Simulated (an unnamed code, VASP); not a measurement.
This is a calculation of HfO2 for the unnamed code.

Contents of input.yaml:

```yaml
crystal:
  lattice:
    - [5.118, 0.0, 0.0]
    - [0.0, 5.1857, 0.0]
    - [-0.8586630598, 0.0, 5.2138671406]
  atoms:
    - { symbol: Hf, position: [0.2755, 0.4603, 0.708] }
    - { symbol: Hf, position: [0.7245, 0.9603, 0.792] }
    - { symbol: Hf, position: [0.7245, 0.5397, 0.292] }
    - { symbol: Hf, position: [0.2755, 0.0397, 0.208] }
    - { symbol: O, position: [0.0742, 0.1684, 0.8467] }
    - { symbol: O, position: [0.9258, 0.6684, 0.6533] }
    - { symbol: O, position: [0.9258, 0.8316, 0.1533] }
    - { symbol: O, position: [0.0742, 0.3316, 0.3467] }
    - { symbol: O, position: [0.4487, 0.7419, 0.9801] }
    - { symbol: O, position: [0.5513, 0.2419, 0.5199] }
    - { symbol: O, position: [0.5513, 0.2581, 0.0199] }
    - { symbol: O, position: [0.4487, 0.7581, 0.4801] }
hamiltonian:
  xc: pbe
  pseudopotentials: { kind: paw }
kpoints:
  mp_grid: { grid: [5, 5, 5] }
scf:
  occupations: { method: gaussian, width: 0.012 }
output:
  forces: true
  stress: true
  eigenvalues: true
```

Potentials or basis: unnamed-code PAW.

Launch:

```sh
$ dft run input.yaml --threads 4 --pin off --max-ram 11264MiB --backend cpu --events-out ev --progress --plain --runs-dir out
```

Q: Translate it to VASP 6.6.1. Potentials there: VASP PAW PBE potentials, release 64 (Hf_pv, O).

A: As run (the cutoff follows the program's own potentials):

The input INCAR:

```
  PREC = Accurate
  ENCUT = 520
  EDIFF = 1E-6
  ISMEAR = 0
  SIGMA = 0.012
  LREAL = False
  LASPH = True
  NELM = 80
  ALGO = Normal
  ISIF = 2
  LWAVE = False
  LCHARG = True
  GGA = PE
  LELF = True
  LVHAR = True
  NBANDS = 56
```

The input KPOINTS:

```
regular mesh
0
Gamma
  5 5 5
```

File POSCAR:

```
HfO2
1.0
    5.1180000000      0.0000000000      0.0000000000
    0.0000000000      5.1857000000      0.0000000000
   -0.8586630598      0.0000000000      5.2138671406
Hf O
4 8
Direct
    0.2755000000      0.4603000000      0.7080000000
    0.7245000000      0.9603000000      0.7920000000
    0.7245000000      0.5397000000      0.2920000000
    0.2755000000      0.0397000000      0.2080000000
    0.0742000000      0.1684000000      0.8467000000
    0.9258000000      0.6684000000      0.6533000000
    0.9258000000      0.8316000000      0.1533000000
    0.0742000000      0.3316000000      0.3467000000
    0.4487000000      0.7419000000      0.9801000000
    0.5513000000      0.2419000000      0.5199000000
    0.5513000000      0.2581000000      0.0199000000
    0.4487000000      0.7581000000      0.4801000000
```

Potentials or basis: VASP PAW PBE potentials, release 64 (Hf_pv, O).

Launch:

```console
$ cat potpaw_PBE.64/Hf_pv/POTCAR potpaw_PBE.64/O/POTCAR > POTCAR
$ mpirun -np 1 vasp_std > vasp.out
```

Both were run:

|  | VASP | unnamed code | unnamed code less VASP |
| --- | --- | --- | --- |
| gap on the k mesh at the Fermi level (eV) | 4.16 | 4.21 | +0.041 |
| least direct gap on the mesh (eV) | 4.23 | 4.27 | +0.038 |
| pressure (GPa) | 2.7 | 5.9 | +3.21 |
| largest component of the traceless stress (GPa) | 0.68 | 0.66 | -0.016 |
| rms of the force components (eV/Å) | 0.169 | 0.186 | +0.0176 |

Atom by atom the forces differ by 0.034 eV/Å (rms over components). The two sets of potentials don't hold the same shells in valence.

Caveats: spin-orbit coupling is left out, which moves the levels of the heavy elements; an odd mesh through Γ misses points on the zone boundary, where band edges often lie (VASP); odd divisions of the mesh miss points on the zone boundary, where band edges often lie, so the gap on the mesh can be too wide (unnamed code); the pressure holds a Pulay correction of +0.8 GPa for the finite cutoff (unnamed code).

Cost of the runs:

- unnamed code: 23 s of wall time on 4 threads of an Intel Xeon at 2.5 GHz (Skylake/Cascade Lake), started by `dft run input.yaml --threads 4 --pin off --max-ram 11264MiB --backend cpu --events-out ev --progress --plain --runs-dir out`.

Each run was timed once on a shared host, so it is rough. A run may also have computed things that aren't shown. The unnamed code was a development build.
